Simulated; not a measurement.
Crystal: Nb2O5.

```
Nb O
1.0
     6.50374   -1.92941    0.00000
     6.50374    1.92941    0.00000
    -0.05884    0.00000    4.01819
Nb O
2 5
Cartesian
  1.9019 0.0000 0.2735
  11.0468 0.0000 3.7447
  4.0375 0.0000 3.9964
  8.9111 0.0000 0.0218
  0.0000 0.0000 0.0000
  1.9083 0.0000 2.0719
  11.0404 0.0000 1.9463
```

The cell comes from a database or a generator and needn't be the stable form of this composition.

Base run:

| Property | Result |
| --- | --- |
| Program | unnamed code |
| Functional | PBE |
| Potentials or basis | built-in PAW |
| Cutoff | 420 eV (not typed: the program's choice for these potentials) |
| k mesh | 5 × 5 × 5 |
| Occupations | fermi-dirac, width 0.05 eV |
| Spin | no spin polarisation |
| Hubbard terms | Nb d U = 8 eV |

Its results: band gap on the k mesh 3.22 eV, indirect (least direct gap 3.89 eV); pressure 0.6 GPa; largest force 0.147 eV/Å.

Question: After a change of settings the same cell gave: band gap on the k mesh 2.94 eV, indirect (least direct gap 3.59 eV); pressure -0.2 GPa; largest force 0.214 eV/Å. Which change was it?
A. hubbard terms from Nb d U = 8 eV to Nb d U = 6 eV
B. hubbard terms from Nb d U = 8 eV to Nb d U = 4 eV
C. hubbard terms from Nb d U = 8 eV to none; hubbard projectors from ortho-atomic (the default) to none

Answer: A.

Caveats: odd divisions of the mesh miss points on the zone boundary, where band edges often lie, so the gap on the mesh can be too wide.

Cost: 7 timed runs behind this (inputs of 7 atoms) needed 8.1 to 9.2 s of wall time each (median 9 s), on 4 threads of Arm Neoverse V1 or Arm Neoverse V2. Launch command: `dft run input.yaml --threads 4 --pin off --max-ram 11264MiB --backend cpu --events-out ev --progress --plain --runs-dir out`. The hosts were shared, and the program was a development build.
